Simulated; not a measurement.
Cell and atoms are relaxed with the symmetry kept. Start:

```cif
data_structure
_symmetry_space_group_name_H-M 'I4/mmm'
_symmetry_Int_Tables_number 139
_cell_length_a 3.7053
_cell_length_b 3.7053
_cell_length_c 8.7196
_cell_angle_alpha 90.000
_cell_angle_beta 90.000
_cell_angle_gamma 90.000
_cell_volume 119.71
loop_
_atom_site_label
_atom_site_type_symbol
_atom_site_symmetry_multiplicity
_atom_site_Wyckoff_symbol
_atom_site_fract_x
_atom_site_fract_y
_atom_site_fract_z
_atom_site_occupancy
Li1 Li 4 d 0.00000 0.50000 0.25000 1
C1 C 2 a 0.00000 0.00000 0.00000 1
N1 N 4 e 0.00000 0.00000 0.14179 1
```

Method: DFT PBEsol, scalar-relativistic, plane waves, PAW.

Settings: cutoff 420 eV, Γ-centred mesh 10×10×10 on the computed 5-atom cell, Gaussian smearing of 0.02 eV; no spin polarisation.

Question: What does it relax to?

Answer: The volume drops by 0.33 Å³/atom to 11.64 Å³/atom, and the energy falls by 1.3 meV/atom. Final structure:
```
CELL_PARAMETERS angstrom
-1.83089 1.83089 4.34224
1.83089 -1.83089 4.34224
1.83089 1.83089 -4.34224
ATOMIC_POSITIONS crystal
Li 0.75000 0.25000 0.50000
Li 0.25000 0.75000 0.50000
C 0.00000 0.00000 0.00000
N 0.14207 0.14207 0.00000
N 0.85793 0.85793 0.00000
```

Course of the relaxation (steps run on the plane waves of an earlier cell, and the basis is chosen afresh near the end, so energy and pressure can step there; trial steps that raised the energy were taken back; energies are free energies):

| step | E − E_final (meV/atom) | largest force component (eV/Å) | P (GPa) | V (Å³/atom) |
| --- | --- | --- | --- | --- |
| 1 | 1.3 | 0.074 | -1.44 | 11.97 |
| 2 | 0.1 | 0.015 | -0.65 | 11.83 |
| 3 | -0.7 | 0.019 | 0.01 | 11.66 |
| 4 | -0.7 | 0.001 | 0.01 | 11.66 |
| 5 | 0.0 | 0.001 | -0.09 | 11.66 |
| 6 | -0.1 | 0.001 | 0.00 | 11.64 |
| 7 | 0.0 | 0.001 | 0.00 | 11.64 |

Cost: 1 run of about 0.71 core-minutes, on Arm Neoverse V1 (shared hosts).